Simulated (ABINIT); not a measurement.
# NbTe2 (P-3m1) in ABINIT: band structure with PBEsol

Aim: the band structure of NbTe2 with PBEsol.

Program: ABINIT 10.8.3 (patched build). These are calculated values, not measurements. Logs are shortened: lines on timing, memory, paths and dates and some standing lists are left out, and cuts for length are marked. The log counts tension as positive stress, the text compression.

**1. The structure**

The structure is trigonal, space group P-3m1 (No. 164). Conventional cell: a = 3.720 Å, b = 3.720 Å, c = 7.148 Å, α = 90.00°, β = 90.00°, γ = 120.00°. Te (site symmetry 3m) has 3 Nb at 2.81 Å as nearest neighbours. Nb (site symmetry -3m) has 6 Te at 2.81 Å as nearest neighbours.

Measurements of this composition are mostly on another form, of space group No. 12.

**2. Band structure, PBEsol**

File run.abi:

```
# Datasets: ground state, then fixed potential
ndtset 2

# Pseudopotentials
pp_dirpath "./"
pseudos "Te.upf, Nb.upf"

# Structure
acell 3.7204640793 3.7204640792 7.1482664684 Angstrom
rprim
     1.0000000000     0.0000000000     0.0000000000
    -0.5000000000     0.8660254038     0.0000000000
     0.0000000000     0.0000000000     1.0000000000
ntypat 2
znucl 52 41
natom 3
typat 1 1 2
xcart
    -0.0000000002     2.1480109378     1.8182886009
     1.8602320399     1.0740054687     5.3299778675
     0.0000000000     0.0000000000     0.0000000000 Angstrom

# Plane-wave basis
ecut 41.0

# Exchange and correlation
ixc -116133

# Bands and occupations
occopt 3
tsmear 0.05 eV

# SCF cycle
nstep 100

# Output
iomode 3
prtwf 0
prteig 0
prtebands 0
enunit 1
prtden1 1

# Dataset 1
kptopt1 1
ngkpt1 8 8 4
nshiftk1 1
shiftk1 0.0 0.0 0.0
nband1 27
tolvrs1 1.0e-10

# Dataset 2: bands along G-M-K-G-A-L-H-A
iscf2 -2
getden2 1
nband2 33
nbdbuf2 4
tolwfr2 1.0e-11
kptopt2 -7
ndivsm2 6
prteig2 1
kptbounds2
     0.0000000000     0.0000000000     0.0000000000
     0.5000000000     0.0000000000     0.0000000000
     0.3333333333     0.3333333333     0.0000000000
     0.0000000000     0.0000000000     0.0000000000
     0.0000000000     0.0000000000     0.5000000000
     0.5000000000     0.0000000000     0.5000000000
     0.3333333333     0.3333333333     0.5000000000
     0.0000000000     0.0000000000     0.5000000000
```

Potentials or basis: PseudoDojo NC SR PBEsol v0.4.1 standard.

Launch:

```console
> abinit run.abi > log 2>&1
```

run.abo:

```text
.Version 10.8.3 of ABINIT
 DATASET    1 : space group P-3 m 1 (#164); Bravais hP (primitive hexag.)
================================================================================
 Values of the parameters that define the memory need for DATASET  1.
     intxc =       0    ionmov =       0      iscf =       7    lmnmax =       6
     lnmax =       6     mgfft =      80  mpssoang =       3    mqgrid =    3894
     natom =       3  nloc_mem =       1    nspden =       1   nspinor =       1
    nsppol =       1      nsym =      12    n1xccc =    2501    ntypat =       2
    occopt =       3   xclevel =       2
       mpw =        7292          nfft =      162000          nkpt =          35
================================================================================
================================================================================

 DATASET    2 : space group P-3 m 1 (#164); Bravais hP (primitive hexag.)
================================================================================
 Values of the parameters that define the memory need for DATASET  2.
     intxc =       0    ionmov =       0      iscf =      -2    lmnmax =       6
     lnmax =       6     mgfft =      80  mpssoang =       3    mqgrid =    3894
     natom =       3  nloc_mem =       1    nspden =       1   nspinor =       1
    nsppol =       1      nsym =      12    n1xccc =    2501    ntypat =       2
    occopt =       3   xclevel =       2
       mpw =        7292          nfft =      162000          nkpt =          79
================================================================================
================================================================================

--------------------------------------------------------------------------------
------------- Echo of variables that govern the present computation ------------
--------------------------------------------------------------------------------
 -outvars: echo values of preprocessed input variables --------
            acell      7.0306581712E+00  7.0306581710E+00  1.3508265900E+01 Bohr
              amu      1.27600000E+02  9.29063800E+01
             ecut      4.10000000E+01 Hartree
           enunit           1
           getden1          0
           getden2          1
             iscf1          7
             iscf2         -2
                       outvar_i_n : Printing only first  50 k-points.
              ixc     -116133
           jdtset        1    2
                       outvar_i_n : Printing only first  50 k-points.
           kptopt1          1
           kptopt2         -7
         kptrlatt        8    0    0      0    8    0      0    0    4
          kptrlen1     5.40330636E+01
          kptrlen2     3.00000000E+01
            natom           3
            nband1         27
            nband2         33
           nbdbuf1          0
           nbdbuf2          4
           ndtset           2
           ndivsm1          0
           ndivsm2          6
            ngfft          45      45      80
             nkpt1         35
             nkpt2         79
            nstep         100
             nsym          12
           ntypat           2
           occopt           3
        prtebands           0
           prteig1          0
           prteig2          1
            prtwf           0
            rprim      1.0000000000E+00  0.0000000000E+00  0.0000000000E+00
                      -5.0000000000E-01  8.6602540380E-01  0.0000000000E+00
                       0.0000000000E+00  0.0000000000E+00  1.0000000000E+00
           shiftk1     0.00000000E+00  0.00000000E+00  0.00000000E+00
           shiftk2     5.00000000E-01  5.00000000E-01  5.00000000E-01
          spgroup         164
           tolvrs1     1.00000000E-10
           tolvrs2     0.00000000E+00
           tolwfr1     0.00000000E+00
           tolwfr2     1.00000000E-11
           tsmear      1.83746611E-03 Hartree
[... 213 lines left out ...]
  1.41E-12  1.41E-12  1.06E-12  3.35E-12  7.87E-12  4.77E-12  4.03E-12  1.28E-12
  6.46E-12  4.36E-12  4.34E-12  2.38E-12  3.76E-12  9.46E-12  7.12E-12  3.77E-12
  3.16E-12  5.60E-12  9.17E-12  8.10E-12  6.29E-12  8.09E-10  1.65E-08  2.50E-07
  4.19E-07
 -1.7920E+00 -1.1065E+00 -1.1065E+00 -1.1064E+00 -1.1064E+00 -1.1053E+00
 -1.1053E+00 -1.1053E+00 -1.1053E+00 -1.1047E+00 -1.1046E+00 -9.1252E-01
 -9.1252E-01 -9.1189E-01 -2.1817E-01 -1.7670E-01  4.4407E-02  1.6212E-01
  1.6212E-01  2.1808E-01  2.2569E-01  2.4262E-01  2.4262E-01  2.7718E-01
  2.7718E-01  3.7062E-01  3.7062E-01  4.2855E-01  4.3425E-01  5.3905E-01
  5.3905E-01  5.6810E-01  5.9297E-01
 Non-SCF case, kpt    2 (  0.03846  0.00000  0.00000), residuals and eigenvalues=
  8.54E-12  6.70E-12  1.39E-12  2.68E-12  5.68E-12  1.62E-12  8.36E-12  9.86E-12
[... 920 lines left out ...]
  2.7691E-01  3.7495E-01  3.7905E-01  4.4462E-01  4.9531E-01  5.3547E-01
  5.4331E-01  5.4932E-01  5.7187E-01
 Non-SCF case, kpt   79 (  0.00000  0.00000  0.50000), residuals and eigenvalues=
  2.13E-12  3.26E-12  3.53E-12  4.40E-12  2.81E-12  5.15E-12  2.73E-12  5.88E-12
  1.45E-12  3.54E-12  1.34E-12  8.43E-12  6.17E-12  7.21E-12  3.71E-12  1.32E-12
  2.33E-12  5.28E-12  2.97E-12  5.57E-12  7.58E-12  4.60E-12  4.15E-12  4.28E-12
  2.41E-12  8.25E-12  8.36E-12  7.70E-12  5.00E-12  4.45E-08  4.11E-07  3.48E-10
  8.80E-07
 -1.7920E+00 -1.1065E+00 -1.1065E+00 -1.1064E+00 -1.1064E+00 -1.1053E+00
 -1.1053E+00 -1.1052E+00 -1.1052E+00 -1.1047E+00 -1.1047E+00 -9.1252E-01
 -9.1252E-01 -9.1189E-01 -2.0904E-01 -1.9033E-01  8.4609E-02  1.3462E-01
  1.6295E-01  1.6295E-01  2.4241E-01  2.4241E-01  2.5856E-01  2.7195E-01
  2.7195E-01  3.8037E-01  3.8037E-01  4.3985E-01  4.9178E-01  5.4165E-01
  5.4165E-01  5.4741E-01  5.6742E-01

--- !ResultsGS
iteration_state: {dtset: 2, }
comment   : Summary of ground state results
lattice_vectors:
- [  7.0306582,   0.0000000,   0.0000000, ]
- [ -3.5153291,   6.0887286,   0.0000000, ]
- [  0.0000000,   0.0000000,  13.5082659, ]
lattice_lengths: [   7.03066,    7.03066,   13.50827, ]
lattice_angles: [ 90.000,  90.000, 120.000, ] # degrees, (23, 13, 12)
lattice_volume:   5.7825873E+02
convergence: {deltae:  0.000E+00, res2:  0.000E+00, residm:  9.991E-12, diffor:  0.000E+00, }
etotal    :  -2.71655514E+02
entropy   :   0.00000000E+00
fermie    :   2.43202039E-01
cartesian_stress_tensor: null
pressure_GPa: null
xred      :
- [  3.3333E-01,   6.6667E-01,   2.5437E-01, Te]
- [  6.6667E-01,   3.3333E-01,   7.4563E-01, Te]
- [  0.0000E+00,   0.0000E+00,   0.0000E+00, Nb]
cartesian_forces: null
force_length_stats: {min: null, max: null, mean: null, }
...

 Integrated electronic density in atomic spheres:
 ------------------------------------------------
 Atom  Sphere_radius  Integrated_density
    1        2.00000         11.96183945
    2        2.00000         11.96183945
    3        2.00000          9.36503151
================================================================================

 ----iterations are completed or convergence reached----

 Mean square residual over all n,k,spin=   49.692E-13; max=  99.912E-13
 reduced coordinates (array xred) for    3 atoms
       0.333333333333      0.666666666667      0.254367769995
       0.666666666667      0.333333333333      0.745632230005
       0.000000000000      0.000000000000      0.000000000000

 cartesian coordinates (angstrom) at end:
    1      0.00000000003333     2.14801093767505     1.81828860090000
    2      1.86023203966667     1.07400546883753     5.32997786750000
    3      0.00000000000000     0.00000000000000     0.00000000000000
 length scales=  7.030658171155  7.030658170966 13.508265900286 bohr
              =  3.720464079300  3.720464079200  7.148266468400 angstroms
 Eigenvalues (   eV  ) for nkpt=  79  k points:
 kpt#   1, nband= 33, wtk=  1.00000, kpt=  0.0000  0.0000  0.0000 (reduced coord)
 -48.76222  -30.10997  -30.10997  -30.10724  -30.10724  -30.07563  -30.07563  -30.07543
 -30.07543  -30.06023  -30.05851  -24.83092  -24.83092  -24.81387   -5.93682   -4.80821
   1.20838    4.41138    4.41138    5.93416    6.14126    6.60212    6.60212    7.54254
   7.54254   10.08495   10.08495   11.66140   11.81642   14.66831   14.66831   15.45874
  16.13559
 kpt#   2, nband= 33, wtk=  1.00000, kpt=  0.0385  0.0000  0.0000 (reduced coord)
 -48.76211  -30.10992  -30.10981  -30.10730  -30.10710  -30.07589  -30.07583  -30.07528
 -30.07525  -30.06015  -30.05843  -24.83272  -24.83131  -24.81334   -5.91893   -4.79987
   1.23130    4.34925    4.41865    5.95902    6.13314    6.52462    6.53730    7.50401
   7.59399    9.96809   10.06782   11.76085   11.97379   14.56616   14.74435   15.56080
  16.11517
 kpt#   3, nband= 33, wtk=  1.00000, kpt=  0.0769  0.0000  0.0000 (reduced coord)
 -48.76179  -30.10978  -30.10936  -30.10746  -30.10666  -30.07633  -30.07613  -30.07519
 -30.07503  -30.05991  -30.05820  -24.83800  -24.83244  -24.81175   -5.86563   -4.77513
   1.29959    4.18714    4.43888    5.95361    6.09013    6.35594    6.38242    7.43152
   7.70750    9.72285   10.02593   12.01664   12.33374   14.38045   14.96315   15.76049
[... 443 lines left out ...]
   7.72798    9.87167   10.20371   12.40047   13.73397   14.27250   14.72567   15.20741
  15.63611
 kpt#  78, nband= 33, wtk=  1.00000, kpt=  0.0222  0.0222  0.5000 (reduced coord)
 -48.76211  -30.11018  -30.11008  -30.10710  -30.10689  -30.07589  -30.07589  -30.07523
 -30.07515  -30.05941  -30.05917  -24.83272  -24.83131  -24.81337   -5.67051   -5.16871
   2.32365    3.60026    4.44105    4.48193    6.49887    6.50445    6.91419    7.47037
   7.53504   10.20284   10.31450   12.09882   13.47795   14.57078   14.78419   14.94773
  15.56139
 kpt#  79, nband= 33, wtk=  1.00000, kpt=  0.0000  0.0000  0.5000 (reduced coord)
 -48.76222  -30.11024  -30.11024  -30.10704  -30.10704  -30.07584  -30.07584  -30.07516
 -30.07516  -30.05949  -30.05925  -24.83092  -24.83092  -24.81391   -5.68820   -5.17903
   2.30234    3.66316    4.43421    4.43421    6.59641    6.59641    7.03589    7.40002
   7.40002   10.35035   10.35035   11.96882   13.38213   14.73918   14.73918   14.89567
  15.44025

== END DATASET(S) ==============================================================
================================================================================

 -outvars: echo values of variables after computation  --------
            acell      7.0306581712E+00  7.0306581710E+00  1.3508265900E+01 Bohr
           etotal1    -2.7165551443E+02
            fcart1     5.3458493726E-29 -5.7905066581E-28 -2.0155034902E-03
                       8.9363452199E-29  7.3245072286E-28  2.0155034902E-03
                      -1.4282194592E-28 -1.5340005705E-28 -0.0000000000E+00
            rprim      1.0000000000E+00  0.0000000000E+00  0.0000000000E+00
                      -5.0000000000E-01  8.6602540380E-01  0.0000000000E+00
                       0.0000000000E+00  0.0000000000E+00  1.0000000000E+00
           strten1     1.2791082860E-04  1.2791082882E-04  8.1608044078E-05
                       0.0000000000E+00  0.0000000000E+00 -1.8852262733E-13
           xangst      3.3333304142E-11  2.1480109377E+00  1.8182886009E+00
                       1.8602320397E+00  1.0740054688E+00  5.3299778675E+00
                       0.0000000000E+00  0.0000000000E+00  0.0000000000E+00
             xred      3.3333333333E-01  6.6666666667E-01  2.5436777000E-01
                       6.6666666667E-01  3.3333333333E-01  7.4563223000E-01
                       0.0000000000E+00  0.0000000000E+00  0.0000000000E+00
 Calculation completed.
```

Run time: 10 min. Hardware: 1 thread of Arm Neoverse V2, shared host; peak memory 0.36 GiB.

Results:

```
Free energy                                           : -7392.1231 eV
Pressure                                              : -3.3 GPa
Largest force                                         : 0.104 eV/Å
Band gap on the k mesh                                : none (metal or under the smearing width)
Valence electrons inside the program's atomic spheres : Te 11.96; Nb 9.37
```

Forces on the atoms (eV/Å):
```
Te   0.000  0.000 -0.104
Te   0.000  0.000  0.104
Nb   0.000  0.000  0.000
```

Levels at the corners of the path, in eV from the Fermi level:
```
point  band 19  band 20  band 21  band 22  band 23  band 24  band 25  band 26
    Γ    -2.21    -0.68    -0.48    -0.02    -0.02     0.92     0.92     3.47
    M    -3.17    -2.56    -2.43    -0.91    -0.78     1.34     1.77     2.81
    K    -4.16    -2.72    -2.70    -2.70     1.05     1.30     1.30     2.52
    Γ    -2.21    -0.68    -0.48    -0.02    -0.02     0.92     0.92     3.47
    A    -2.18    -2.18    -0.02    -0.02     0.42     0.78     0.78     3.73
    L    -3.26    -2.54    -1.51    -1.14    -0.64     1.34     1.83     3.16
    H    -4.15    -3.19    -2.53    -2.53     0.75     0.75     1.06     3.44
    A    -2.18    -2.18    -0.02    -0.02     0.42     0.78     0.78     3.73
```

Caveat: spin-orbit coupling is left out, which moves the levels of the heavy elements; this functional lacks dispersion, which binds the layers, so the pressure and a relaxed spacing across them are unreliable.
